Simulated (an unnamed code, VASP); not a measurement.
# InAs: VASP beside the unnamed code

Contents of POSCAR:

```
InAs
1.0
   -0.6553436205      2.7343647613      2.7343647613
    2.7343647613     -0.6553436205      2.7343647613
    2.7343647613      2.7343647613     -0.6553436205
In As
1 1
Direct
    0.0000000000      0.0000000000      0.0000000000
    0.7500000000      0.7500000000      0.7500000000
```

Contents of INCAR.step1:

```
SYSTEM = InAs
  PREC = Accurate
  ENCUT = 520
  ISMEAR = 0
  SIGMA = 0.03
  LREAL = .FALSE.
  LASPH = .TRUE.
  NELM = 100
  NBANDS = 16
  GGA = PE
  ALGO = Normal
  EDIFF = 1E-4
  LWAVE = .TRUE.
  LCHARG = .FALSE.
```

INCAR.step2

```
SYSTEM = InAs
  PREC = Accurate
  ENCUT = 520
  EDIFF = 1E-6
  ISMEAR = 0
  SIGMA = 0.03
  LREAL = .FALSE.
  LASPH = .TRUE.
  NELM = 100
  ALGO = Normal
  ISIF = 2
  LWAVE = .FALSE.
  LCHARG = .FALSE.
  METAGGA = R2SCAN
  LMIXTAU = .TRUE.
  NBANDS = 16
  ISTART = 1
```

Contents of KPOINTS:

```
Automatic mesh
0
G
  10 10 10
  0 0 0
```

Input for the unnamed code:

```yaml
crystal:
  lattice:
    - [-0.6553436205, 2.7343647613, 2.7343647613]
    - [2.7343647613, -0.6553436205, 2.7343647613]
    - [2.7343647613, 2.7343647613, -0.6553436205]
  atoms:
    - { symbol: In, position: [0.0, 0.0, 0.0] }
    - { symbol: As, position: [0.75, 0.75, 0.75] }
basis:
  ecutwfc: 500
kpoints:
  mp_grid: { grid: [10, 10, 10] }
hamiltonian:
  xc: r2scan
scf:
  occupations: { method: gaussian, width: 0.03 }
output:
  forces: true
  stress: true
  eigenvalues: true
```

Alike in both runs: task single point; functional r2SCAN; k mesh 10 × 10 × 10; occupations gaussian, width 0.03 eV; no spin polarisation.

|  | VASP | unnamed code |
| --- | --- | --- |
| version | VASP 6.6.1 | unnamed code |
| potentials or method | VASP PAW PBE potentials, release 64 (In_d, As) | scalar-relativistic, plane waves, PAW |
| plane-wave cutoff (eV) | 520 | 500 |
| valence electrons in the cell | 18 | 28 |

```tsv
	VASP	unnamed code	unnamed code less VASP
gap on the k mesh at the Fermi level (eV)	none	none	-
pressure (GPa)	17.8	17.8	+0.01
largest component of the traceless stress (GPa)	24.48	24.51	+0.030
rms of the force components (eV/Å)	5.596	5.606	+0.0103
```

Atom by atom the forces differ by 0.010 eV/Å (rms over components). A gap of «none» marks a metal or a gap that the smearing closes. The two sets of potentials don't hold the same shells in valence.

Caveats: so large a pressure means that the cell lies far from this level's equilibrium, or that cutoff or potentials fall short (VASP); the potentials were made for another functional, which shifts forces and pressure (VASP).

Time and hardware:

- unnamed code: 25 s of wall time on 1 thread of an Intel Xeon Platinum 8259CL (Skylake/Cascade Lake), started by `dft run input.yaml --threads 1 --pin off --max-ram 2560MiB --backend cpu --events-out ev --progress --plain --runs-dir out`.

Each time is that of a single run on a host shared with other jobs, which can slow it. A run may also have computed things that aren't shown. The unnamed code was a development build. These times show the scale of the cost.
